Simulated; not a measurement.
# MgCl$_{2}$: input, output and frames of a trajectory

Level of theory: DFT PBE+D3(BJ), scalar-relativistic, plane waves, PAW. Settings: plane waves to 420 eV, k-mesh 2×2×2 (shifted by 0.5, 0.5, 0.5 steps), Fermi–Dirac smearing 0.16 eV. The mesh is coarse. No spin polarisation.

18 atoms, starting at 1.06 times the perfect crystal's volume (space group R-3m, the cell as given, not relaxed at this level); constant energy, velocities drawn at 1800 K, fixed cell; 52 steps of 6 fs. The run is short and not equilibrated. The time step is on the long side.

The calculation finished and met its thresholds.

Time: 100 s on 4 threads of Intel(R) Xeon(R) 6975P-C (Granite Rapids), with other jobs on the host, peak memory 1.1 GiB.

Command:
```bash
dft run input.yaml --threads 4 --pin off --max-ram 5120MiB --backend cpu --events-out ev --progress --plain --runs-dir out
```

Input:
```yaml
crystal:
  lattice:
    - [0.0, 4.23374287, 5.9779899779]
    - [7.333057757, 0.0, 0.0]
    - [-1.8332644393, 5.2921785875, -5.9779899779]
  atoms:
    - { symbol: Mg, position: [0.0, 0.0, 0.0] }
    - { symbol: Mg, position: [0.0, 0.5, 0.0] }
    - { symbol: Mg, position: [0.3333333333, 0.3333333333, 0.3333333333] }
    - { symbol: Mg, position: [0.6666666667, 0.1666666667, 0.6666666667] }
    - { symbol: Mg, position: [0.3333333333, 0.8333333333, 0.3333333333] }
    - { symbol: Mg, position: [0.6666666667, 0.6666666667, 0.6666666667] }
    - { symbol: Cl, position: [0.4166666667, 0.9166666667, 0.6666666667] }
    - { symbol: Cl, position: [0.4166666667, 0.4166666667, 0.6666666667] }
    - { symbol: Cl, position: [0.75, 0.25, 0.0] }
    - { symbol: Cl, position: [0.0833333333, 0.0833333333, 0.3333333333] }
    - { symbol: Cl, position: [0.75, 0.75, 1.0] }
    - { symbol: Cl, position: [0.0833333333, 0.5833333333, 0.3333333333] }
    - { symbol: Cl, position: [0.25, 0.75, 0.0] }
    - { symbol: Cl, position: [0.25, 0.25, 0.0] }
    - { symbol: Cl, position: [0.5833333333, 0.0833333333, 0.3333333333] }
    - { symbol: Cl, position: [0.9166666667, 0.9166666667, 0.6666666667] }
    - { symbol: Cl, position: [0.5833333333, 0.5833333333, 0.3333333333] }
    - { symbol: Cl, position: [0.9166666667, 0.4166666667, 0.6666666667] }
basis:
  ecutwfc: 420
kpoints:
  mp_grid: { grid: [2, 2, 2], shift: [0.5, 0.5, 0.5] }
hamiltonian:
  xc: pbe
  dispersion: d3bj
scf:
  occupations: { method: fermi_dirac, width: 0.1551 }
  lower_state_search: "off"
  convergence: { dr2_threshold: 1.0e-07 }
output:
  forces: true
  stress: true
md:
  timestep: 6.0
  n_steps: 52
  ensemble: nve
  temperature: 1800.0
  initial_velocities: maxwell_boltzmann
  seed: 66441
```

Output (its end):
```
...
Harris-Foulkes:  -24531.736626 eV  (|F-HF|=2.50e-9)
Internal energy: -24531.736626 eV  (E = F + TS)
E sigma→0 (E₀):  -24531.736626 eV
Entropy (-TS):   -0.000000 eV (-0.000 meV/atom)
Fermi energy:    4.936009 eV
--- Per-component energies (eV) ---
  E_band       = -2493.759223
  E_kinetic    = 2399.442819
  E_local      = -14490.183948  (includes V_loc(G=0)·N_el)
  E_nonlocal   = 913.039910
  E_hartree    = 5257.535464
  E_xc         = -1465.487884
  E_vxc        = -1696.577913  (∫ρ·V_xc dr)
  E_paw        = -9668.021938  (= ΣΔE_a)
  E_vpaw       = -134.551896  (= ΣTr[D̂ρ^β])
  E_aug_tail   = 0.001066  (compensation charges beyond the density's cutoff)
  E_ewald      = -7474.164106
  E_disp       = -3.898008  (pairwise vdW)
  E_smearing   = -0.000000  (= −TS)
  E_closure    = -0.000000  (closes the sum)
  Σ components = -24531.736626   (vs F -24531.736626, Δ=0.00e0)
--- Forces (eV/Å), atoms counted from 1 ---
  atom   1  Mg    -1.50650303    -0.69098333    -0.71079396
  atom   2  Mg    -0.13265877     0.40977722    -0.47115256
  atom   3  Mg     1.54325966    -0.28729802    -0.53445903
  atom   4  Mg    -0.16095978     0.19673992    -0.02712315
  atom   5  Mg    -0.13541876    -0.59060716     0.23054364
  atom   6  Mg     0.81405094    -0.06784387    -0.17969230
  atom   7  Cl    -0.10832573     0.13168103     0.45302734
  atom   8  Cl    -0.13773435    -0.69829123     0.61441499
  atom   9  Cl    -0.26264659    -0.03870586     0.94259667
  atom  10  Cl     0.70746788    -0.08625555    -0.26618878
  atom  11  Cl    -0.03562413    -0.79728692    -0.29785479
  atom  12  Cl    -1.12077400    -0.21592207     0.25239010
  atom  13  Cl     0.56776725     0.87152905     0.98250701
  atom  14  Cl     0.72789453     0.27005113    -0.24938180
  atom  15  Cl    -0.51098303     0.63145533     0.42078850
  atom  16  Cl    -0.14189834    -0.06475393    -1.29289309
  atom  17  Cl     0.29249515     0.32764682    -0.81072351
  atom  18  Cl    -0.39940831     0.69908547     0.94408839
  max |Σ_I F_I| component: 9.37e-5 eV/Å
--- Stress (GPa, compression-positive) ---
        0.373260       0.387983       0.299416
        0.387982      -0.101042       1.802083
        0.299416       1.802083      -0.749507
  P = ⅓ Tr σ = -0.1591 GPa (-1.591 kbar)
--- MD trajectory: 52 steps, t = 0.0 → 312.0 fs ---
  final state: T = 954.5 K   F+E_penalty+E_count = -24531.73662587 eV   E_kin = 2.097389 eV
  conserved energy: peak-to-peak 2.284e-2 eV (1.269e-3 eV/atom) over 312.0 fs
```

Frames along the run (Å, eV/Å; dE is the potential energy from the first frame):

```xyz
18
Lattice="0.000 4.234 5.978 7.333 0.000 0.000 -1.833 5.292 -5.978" Properties=species:S:1:pos:R:3:forces:R:3 pbc="T T T" time_fs=0.00 dE_eV=0.0000 T_K=1800
Mg    0.000    0.000    0.000    0.000    0.000    0.000
Mg    3.667    0.000    0.000    0.000    0.000    0.000
Mg    1.833    3.175    0.000    0.000    0.000    0.000
Mg    0.000    6.351    0.000    0.000    0.000    0.000
Mg    5.500    3.175    0.000    0.000    0.000    0.000
Mg    3.667    6.351    0.000    0.000    0.000    0.000
Cl    5.500    5.292   -1.494    0.000    0.000    0.859
Cl    1.833    5.292   -1.494    0.000    0.000    0.859
Cl    1.833    3.175    4.483    0.000    0.000    0.859
Cl    0.000    2.117   -1.494    0.000    0.000    0.859
Cl    3.667    8.467   -1.494    0.000    0.000    0.859
Cl    3.667    2.117   -1.494    0.000    0.000    0.859
Cl    5.500    1.058    1.494    0.000    0.000   -0.859
Cl    1.833    1.058    1.494    0.000    0.000   -0.859
Cl    0.000    4.234    1.494    0.000    0.000   -0.859
Cl    5.500    7.409    1.494    0.000    0.000   -0.859
Cl    3.667    4.234    1.494    0.000    0.000   -0.859
Cl    1.833    7.409    1.494    0.000    0.000   -0.859
18
Lattice="0.000 4.234 5.978 7.333 0.000 0.000 -1.833 5.292 -5.978" Properties=species:S:1:pos:R:3:forces:R:3 pbc="T T T" time_fs=30.00 dE_eV=1.8151 T_K=983
Mg   -0.130    0.026   -0.366    0.754    0.357    0.890
Mg    3.786   -0.170    0.112   -0.742    0.369   -0.409
Mg    1.747    3.358    0.356    0.364   -0.780   -0.324
Mg   -0.079    6.409   -0.049   -0.173   -0.267    0.785
Mg    5.466    2.929   -0.258   -0.756    1.119    0.766
Mg    3.615    6.419   -0.011    0.021   -0.264   -0.438
Cl    5.556    5.335   -1.367   -0.114   -0.084   -0.327
Cl    1.714    5.218   -1.323    0.341    0.884    0.366
Cl    1.902    3.240    4.736    0.048   -0.367   -0.515
Cl    0.059    2.420   -1.275    0.741   -1.210   -0.627
Cl    3.959    8.307   -1.704   -1.089   -0.101    0.447
Cl    3.663    1.993   -1.369   -0.103   -0.285   -0.414
Cl    5.494    0.847    1.264    1.094    0.570    0.104
Cl    2.086    1.031    1.300   -1.092    0.737    0.350
Cl   -0.061    4.295    1.499   -0.142    0.229    0.084
Cl    5.192    7.254    1.491    0.793    0.679   -0.402
Cl    3.817    4.303    1.065   -0.210   -0.563    1.087
Cl    1.630    7.676    1.811    0.267   -1.022   -1.422
18
Lattice="0.000 4.234 5.978 7.333 0.000 0.000 -1.833 5.292 -5.978" Properties=species:S:1:pos:R:3:forces:R:3 pbc="T T T" time_fs=54.00 dE_eV=2.6913 T_K=584
Mg   -0.069    0.111   -0.471    0.463   -0.035    0.141
Mg    3.738   -0.212    0.123    0.252    0.587   -0.040
Mg    1.755    3.338    0.565   -0.095   -0.095   -0.578
Mg   -0.179    6.402    0.094    0.073    0.089    0.842
Mg    5.328    2.971   -0.316    1.101    0.299   -0.121
Mg    3.579    6.415   -0.116    0.053   -0.126   -0.540
Cl    5.585    5.354   -1.305   -0.014   -0.286   -1.115
Cl    1.671    5.295   -1.114    0.248    0.668   -0.253
Cl    1.957    3.230    4.867   -0.557   -0.743   -1.297
Cl    0.190    2.481   -1.170   -0.316   -0.865   -0.611
Cl    4.030    8.173   -1.776   -0.798    0.425    0.402
Cl    3.643    1.850   -1.321    0.001   -0.194   -1.259
Cl    5.643    0.764    1.077    0.282    0.669    0.672
Cl    2.116    1.117    1.191   -1.122    0.306    1.496
Cl   -0.128    4.375    1.498   -0.009   -0.031    0.652
Cl    5.071    7.237    1.409    0.945    0.684    0.275
Cl    3.894    4.274    0.883   -0.800   -0.343    2.174
Cl    1.510    7.731    1.823    0.292   -1.009   -0.843
18
Lattice="0.000 4.234 5.978 7.333 0.000 0.000 -1.833 5.292 -5.978" Properties=species:S:1:pos:R:3:forces:R:3 pbc="T T T" time_fs=84.00 dE_eV=1.8253 T_K=972
Mg    0.148    0.173   -0.548   -0.235   -0.760    0.177
Mg    3.721   -0.095    0.121   -0.035    0.129    0.136
Mg    1.721    3.349    0.633   -0.397    0.704   -0.580
Mg   -0.284    6.438    0.479    0.324    0.279   -0.711
Mg    5.413    3.107   -0.422   -0.145   -0.291    0.006
Mg    3.622    6.372   -0.348    1.011   -0.278    0.752
Cl    5.621    5.316   -1.430   -0.003   -0.318   -0.105
Cl    1.634    5.497   -0.919   -0.555   -0.666   -0.677
Cl    1.925    3.075    4.777   -0.005   -0.138   -0.556
Cl    0.305    2.404   -1.186   -0.254    0.466   -0.881
Cl    3.950    8.114   -1.790   -0.334    1.100    0.087
Cl    3.646    1.658   -1.490    0.673    0.709   -0.137
Cl    5.863    0.807    0.989   -0.934    0.547    0.509
Cl    1.946    1.226    1.357    0.021   -0.984    0.665
Cl   -0.207    4.439    1.631    0.191   -0.862    0.420
Cl    5.097    7.347    1.349   -0.153    0.162    0.211
Cl    3.845    4.174    1.083    0.129    0.001    0.589
Cl    1.431    7.606    1.666    0.699    0.202    0.095
18
Lattice="0.000 4.234 5.978 7.333 0.000 0.000 -1.833 5.292 -5.978" Properties=species:S:1:pos:R:3:forces:R:3 pbc="T T T" time_fs=114.00 dE_eV=2.3680 T_K=730
Mg    0.276    0.039   -0.560   -0.919    0.209    0.443
Mg    3.716    0.083    0.169   -0.147   -0.246    0.015
Mg    1.581    3.551    0.527    0.366   -0.575    0.267
Mg   -0.283    6.509    0.665    0.423   -0.580   -0.720
Mg    5.500    3.112   -0.528   -0.530   -0.794    0.548
Mg    3.906    6.255   -0.388   -0.865    0.236    0.203
Cl    5.650    5.209   -1.602   -0.263   -0.073    0.395
Cl    1.533    5.566   -0.872    0.820   -0.883   -0.411
Cl    1.876    2.881    4.546    0.071    0.617    0.406
Cl    0.358    2.388   -1.386   -0.032   -0.086    0.098
Cl    3.783    8.273   -1.746   -0.005   -0.120    0.920
Cl    3.793    1.620   -1.703    0.265    0.754    0.739
Cl    5.882    0.981    1.015   -0.707    0.322   -0.143
Cl    1.766    1.146    1.656    0.505   -0.006   -1.398
Cl   -0.246    4.345    1.843    0.121    0.201   -0.706
Cl    5.102    7.506    1.339   -0.098   -0.125   -0.024
Cl    3.780    4.078    1.438   -0.024    0.094   -1.239
Cl    1.535    7.529    1.530    1.019    1.057    0.606
18
Lattice="0.000 4.234 5.978 7.333 0.000 0.000 -1.833 5.292 -5.978" Properties=species:S:1:pos:R:3:forces:R:3 pbc="T T T" time_fs=144.00 dE_eV=2.4338 T_K=700
Mg    0.124   -0.061   -0.436   -0.094    0.238   -0.020
Mg    3.656    0.179    0.213   -0.130   -0.280   -0.397
Mg    1.542    3.557    0.495    0.311   -1.018    0.321
Mg   -0.124    6.441    0.611    0.355    0.379   -0.080
Mg    5.433    2.913   -0.478    0.436    1.106   -0.095
Mg    3.951    6.196   -0.331   -0.746    0.349    0.139
Cl    5.614    5.078   -1.668   -0.463    0.097    1.012
Cl    1.596    5.445   -0.929    0.589   -0.156   -0.251
Cl    1.834    2.828    4.416   -0.339    0.788    1.229
Cl    0.394    2.360   -1.565   -0.217   -0.414    1.012
Cl    3.614    8.430   -1.513    0.187   -0.542    0.405
Cl    3.990    1.751   -1.760   -0.945   -0.078    0.232
Cl    5.737    1.223    1.036   -0.024   -0.633    0.731
Cl    1.698    1.048    1.651    0.421    0.077   -1.570
Cl   -0.250    4.282    1.900    0.205    0.569   -0.994
Cl    5.102    7.627    1.322    0.967   -0.720   -0.315
Cl    3.717    4.007    1.524   -0.126    0.288   -1.309
Cl    1.843    7.666    1.513   -0.385   -0.050   -0.050
18
Lattice="0.000 4.234 5.978 7.333 0.000 0.000 -1.833 5.292 -5.978" Properties=species:S:1:pos:R:3:forces:R:3 pbc="T T T" time_fs=168.00 dE_eV=1.4567 T_K=1139
Mg   -0.041   -0.073   -0.329    0.356    0.547   -0.007
Mg    3.585    0.188    0.151    0.388   -0.074   -0.816
Mg    1.585    3.324    0.539   -0.189   -0.313   -0.442
Mg    0.094    6.455    0.531    0.042    0.373   -0.187
Mg    5.459    2.959   -0.437    0.432    0.743    0.103
Mg    3.797    6.236   -0.244    0.111   -0.002    0.375
Cl    5.513    4.995   -1.562   -0.164    0.967    0.406
Cl    1.747    5.304   -1.020   -0.317    0.045   -0.095
Cl    1.752    2.919    4.507    0.085    0.253    0.728
Cl    0.387    2.273   -1.548   -0.345   -0.303    0.900
Cl    3.505    8.467   -1.254   -0.008   -0.306   -0.934
Cl    4.008    1.859   -1.751   -1.033   -0.469    0.033
Cl    5.603    1.327    1.157    0.208   -0.838    0.614
Cl    1.715    0.985    1.385   -0.141    0.226   -0.167
Cl   -0.219    4.323    1.778    0.190    0.318   -0.633
Cl    5.253    7.605    1.262    0.856   -0.830    0.214
Cl    3.651    3.998    1.371    0.363    0.448   -0.252
Cl    2.045    7.783    1.507   -0.833   -0.786    0.160
18
Lattice="0.000 4.234 5.978 7.333 0.000 0.000 -1.833 5.292 -5.978" Properties=species:S:1:pos:R:3:forces:R:3 pbc="T T T" time_fs=198.00 dE_eV=1.6288 T_K=1065
Mg   -0.173    0.048   -0.179   -0.226   -0.467    0.442
Mg    3.610    0.176   -0.146   -0.101    0.112    0.330
Mg    1.603    3.034    0.455    0.215    1.857   -0.613
Mg    0.372    6.566    0.372   -0.425   -0.334   -0.292
Mg    5.587    3.146   -0.314   -0.519   -0.522    0.412
Mg    3.642    6.285   -0.011    0.578   -0.167    0.283
Cl    5.355    5.129   -1.383    0.293    0.941   -0.665
Cl    1.862    5.149   -1.163   -0.732    0.602   -0.139
Cl    1.681    3.084    4.743    0.630   -0.210   -1.001
Cl    0.293    2.111   -1.362   -0.805    0.358   -0.578
Cl    3.401    8.446   -1.139    1.112   -0.385   -1.562
Cl    3.840    1.915   -1.713    0.127    0.298    0.344
Cl    5.481    1.294    1.407    0.249   -0.191   -0.698
Cl    1.719    0.911    1.066    0.329   -0.610    2.079
Cl   -0.136    4.427    1.494    0.197   -0.454   -0.013
Cl    5.596    7.418    1.232   -0.529   -0.030    0.538
Cl    3.635    4.072    1.140    0.169   -0.111    0.959
Cl    2.122    7.768    1.533   -0.563   -0.686    0.175
18
Lattice="0.000 4.234 5.978 7.333 0.000 0.000 -1.833 5.292 -5.978" Properties=species:S:1:pos:R:3:forces:R:3 pbc="T T T" time_fs=228.00 dE_eV=1.4327 T_K=1154
Mg   -0.327    0.034    0.110    0.684   -0.627    0.141
Mg    3.627    0.157   -0.352   -0.119   -0.377    0.820
Mg    1.683    3.184    0.164    0.317   -0.643   -0.486
Mg    0.493    6.582    0.103   -0.935   -0.368   -0.293
Mg    5.559    3.191   -0.076   -0.258    0.384   -0.567
Mg    3.691    6.312    0.291    0.626    0.387   -0.626
Cl    5.265    5.472   -1.340    0.472   -0.683   -0.250
Cl    1.819    5.127   -1.334    0.014    0.674   -0.065
Cl    1.738    3.200    4.766    0.099   -0.377   -1.251
Cl    0.024    2.019   -1.276   -0.333    0.242   -0.386
Cl    3.517    8.348   -1.350    0.366    0.254    0.194
Cl    3.682    2.050   -1.608    0.201    0.694    0.104
Cl    5.412    1.205    1.511   -0.043   -0.109   -0.664
Cl    1.779    0.799    1.172    0.192    1.148    0.902
Cl   -0.015    4.435    1.215   -0.160   -0.561    0.843
Cl    5.831    7.218    1.333   -1.059    0.705    0.561
Cl    3.667    4.121    1.131   -0.102   -0.445    1.370
Cl    2.073    7.591    1.593    0.039   -0.297   -0.349
18
Lattice="0.000 4.234 5.978 7.333 0.000 0.000 -1.833 5.292 -5.978" Properties=species:S:1:pos:R:3:forces:R:3 pbc="T T T" time_fs=258.00 dE_eV=1.3161 T_K=1204
Mg   -0.268   -0.177    0.435    0.804    0.580   -0.558
Mg    3.604    0.062   -0.277    0.357    0.065    0.506
Mg    1.853    3.211   -0.260   -1.072    0.005    0.747
Mg    0.299    6.471   -0.233   -0.642   -0.177    0.471
Mg    5.450    3.336   -0.006    0.293   -0.125   -0.233
Mg    3.915    6.418    0.411   -0.700   -0.380   -0.420
Cl    5.296    5.664   -1.357    0.686   -1.127    0.063
Cl    1.775    5.257   -1.533    0.472    0.038   -0.180
Cl    1.829    3.235    4.515   -0.033    0.006    0.225
Cl   -0.318    1.989   -1.289    0.649   -0.009    0.121
Cl    3.732    8.303   -1.530   -0.422    0.792    1.454
Cl    3.571    2.314   -1.469    0.642   -0.739   -0.256
Cl    5.333    1.088    1.457   -0.159   -0.231   -0.353
Cl    1.886    0.901    1.490   -0.331    0.119   -0.940
Cl    0.083    4.314    1.109   -0.036   -0.148    0.371
Cl    5.834    7.179    1.556   -0.208    0.806   -0.009
Cl    3.669    4.094    1.417   -0.161    0.401   -0.118
Cl    2.014    7.341    1.564   -0.139    0.124   -0.890
18
Lattice="0.000 4.234 5.978 7.333 0.000 0.000 -1.833 5.292 -5.978" Properties=species:S:1:pos:R:3:forces:R:3 pbc="T T T" time_fs=282.00 dE_eV=2.0414 T_K=874
Mg   -0.023   -0.221    0.564   -0.045    1.183   -0.731
Mg    3.661   -0.016   -0.095   -0.135   -0.357   -0.213
Mg    1.733    3.211   -0.451   -1.121    0.405    0.554
Mg    0.007    6.344   -0.406    1.550    0.425    0.584
Mg    5.418    3.426   -0.017   -0.129   -0.503    0.475
Mg    3.962    6.437    0.395   -0.898   -0.293   -0.166
Cl    5.421    5.630   -1.370   -0.676   -1.030   -0.254
Cl    1.809    5.379   -1.712   -0.003   -0.413    0.683
Cl    1.896    3.256    4.337    0.049    0.047    1.377
Cl   -0.491    1.968   -1.285    1.250    0.192   -0.023
Cl    3.846    8.391   -1.442   -0.245    0.090    1.302
Cl    3.599    2.418   -1.397    0.544   -0.838   -0.379
Cl    5.251    0.959    1.356    0.632   -0.019    0.302
Cl    1.919    1.022    1.609   -0.562   -0.351   -1.328
Cl    0.147    4.187    1.102   -0.343    0.343    0.127
Cl    5.779    7.279    1.738   -0.055    0.009   -0.553
Cl    3.650    4.127    1.649    0.577    0.552   -1.243
Cl    1.944    7.159    1.398   -0.390    0.559   -0.515
18
Lattice="0.000 4.234 5.978 7.333 0.000 0.000 -1.833 5.292 -5.978" Properties=species:S:1:pos:R:3:forces:R:3 pbc="T T T" time_fs=312.00 dE_eV=1.8582 T_K=954
Mg    0.230    0.007    0.496   -1.507   -0.691   -0.711
Mg    3.671   -0.211    0.043   -0.133    0.410   -0.471
Mg    1.356    3.279   -0.585    1.543   -0.287   -0.534
Mg    0.075    6.332   -0.436   -0.161    0.197   -0.027
Mg    5.332    3.376    0.099   -0.135   -0.591    0.231
Mg    3.815    6.373    0.312    0.814   -0.068   -0.180
Cl    5.440    5.380   -1.429   -0.108    0.132    0.453
Cl    1.851    5.436   -1.795   -0.138   -0.698    0.614
Cl    1.982    3.287    4.397   -0.263   -0.039    0.943
Cl   -0.442    1.982   -1.284    0.707   -0.086   -0.266
Cl    3.939    8.505   -1.081   -0.036   -0.797   -0.298
Cl    3.703    2.382   -1.374   -1.121   -0.216    0.252
Cl    5.293    0.825    1.320    0.568    0.872    0.983
Cl    1.871    1.119    1.498    0.728    0.270   -0.249
Cl    0.134    4.118    1.158   -0.511    0.631    0.421
Cl    5.692    7.419    1.825   -0.142   -0.065   -1.293
Cl    3.741    4.284    1.687    0.292    0.328   -0.811
Cl    1.754    7.054    1.105   -0.399    0.699    0.944
```